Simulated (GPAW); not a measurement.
**Zn2SeS: changing the functional**

```
Se Zn S
1.0
     3.90929    0.00000    0.00000
     0.00000    3.90929    0.00000
     0.00000    0.00000    5.52212
Se Zn S
1 2 1
Direct
  0.00000 0.00000 0.50000
  0.00000 0.50000 0.23694
  0.50000 0.00000 0.76306
  0.50000 0.50000 0.00000
```

The cell comes from a database or a generator and needn't be the stable form of this composition.

Kept alike: task band structure; k mesh 6 × 6 × 4; occupations fermi-dirac, width 0.05 eV; no spin polarisation. Program: GPAW, potentials by row: the program's PAW data sets (release 1.2.1) made for this functional (LDA); PAW data sets generated for this functional (PBEsol); GPAW PAW data sets (gpaw-data 1.2.1) (r2SCAN on files made for PBE), cutoff 600 eV. The mesh is that of the run's cell of 4 atoms. No spin-orbit coupling.

| run | band gap (eV) | pressure (GPa) |
| --- | --- | --- |
| A | 1.489 | -1.21 |
| B | 2.170 | -0.39 |
| C | 1.374 | -3.93 |

Pressure is positive in compression; the values hold the error of the finite cutoff, so their zero can differ a little from the energy's minimum. Spin-orbit coupling, left out here, moves the band edges of heavy atoms and can close or invert small gaps. Gaps are the smaller of the mesh's and the band path's.

The runs differ in the functional (and the potentials named above) alone: LDA; PBEsol; r2SCAN. Which run is which?

Run A is PBEsol; run B is r2SCAN; run C is LDA. The band gap runs from 1.374 (LDA) to 2.170 eV (r2SCAN). The pressure runs from -3.93 (LDA) to -0.39 GPa (r2SCAN).

At this fixed cell, r2SCAN gives a clearly wider gap than LDA and PBEsol, which lie close together. All three values still fall below the known gaps of both ZnS and ZnSe, between or near which an ordered mixture should lie. The likely cause is the derivative discontinuity missing from semilocal Kohn-Sham gaps, part of which r2SCAN probably recovers through its dependence on the orbitals.

The negative pressures mean that every functional would shrink the cell, LDA most strongly, in line with its usual overbinding. In tetrahedral zinc chalcogenides, compression raises the conduction-band minimum, of Zn s and anion s antibonding character, relative to the chalcogen p valence edge, and so widens the gap. Relaxation would therefore probably raise the LDA gap more than the PBEsol one, and could remove or even reverse their small difference. The lead of r2SCAN is too large to be likely to vanish this way. The near-zero r2SCAN pressure shows that this cell suits that functional, not that its gap is accurate.

Wall-clock times with 4 atoms in the input: LDA band structure, 3.8 min on one thread of Intel Xeon Platinum 8259CL (Skylake/Cascade Lake); PBEsol band structure, 3.9 min on one thread of Intel Xeon Platinum 8259CL (Skylake/Cascade Lake); r2SCAN band structure, 8.1 min on one thread of Arm Neoverse V2. The times give a sense of scale, and aren't a controlled comparison. The hosts were shared, so the times are rough.
